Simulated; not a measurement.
# GdIn3: the cost of one run

Computed with an electronic-structure code (DFT, PBE, all-electron LAPW, scalar-relativistic, unless a step's input says otherwise).

### Step 1. The structure to begin with

It takes space group Pm-3m (No. 221, cubic). Conventional cell: a = 4.639 Å, b = 4.639 Å, c = 4.639 Å, α = 90.00°, β = 90.00°, γ = 90.00°. Gd (site symmetry m-3m) is surrounded by 12 In at 3.28 Å. In (site symmetry 4/mmm) is surrounded by 4 Gd at 3.28 Å and 8 In at 3.28 Å.

Structure file:

```
Gd In
1.0
     4.63934    0.00000    0.00000
     0.00000    4.63934    0.00000
     0.00000    0.00000    4.63934
Gd In
1 3
Direct
  0.00000 0.00000 0.00000
  0.50000 0.00000 0.50000
  0.00000 0.50000 0.50000
  0.50000 0.50000 0.00000
```

Atoms are numbered in the order of the input: Gd1, In2, In3, In4.

### Step 2. Free moments, LAPW

The input, input.yaml:

```yaml
crystal:
  lattice:
    - [4.63934027, 0.0, 0.0]
    - [0.0, 4.63934027, 0.0]
    - [0.0, 0.0, 4.63934027]
  atoms:
    - { symbol: Gd, position: [0.0, 0.0, 0.0], spin: -7.0 }
    - { symbol: In, position: [0.5, 0.0, 0.5] }
    - { symbol: In, position: [0.0, 0.5, 0.5] }
    - { symbol: In, position: [0.5, 0.5, 0.0] }
magnetization:
  spin_polarized: true
kpoints:
  mp_grid: { grid: [6, 6, 6] }
scf:
  occupations: { method: fermi_dirac, width: 0.05 }
hamiltonian:
  xc: pbe
  pseudopotentials: { kind: all_electron, lapw: { basis_error: 0.001 } }
output:
  forces: true
  stress: true
  eigenvalues: false
  populations: true
```

Run with:

```bash
$ dft run input.yaml --threads 2 --pin off --max-ram 6144MiB --backend cpu --events-out ev --progress --plain --runs-dir out
```

What time and memory should one allow on 2 threads of Arm Neoverse V1, shared host?

About 45 s, with a peak of 0.68 GiB.
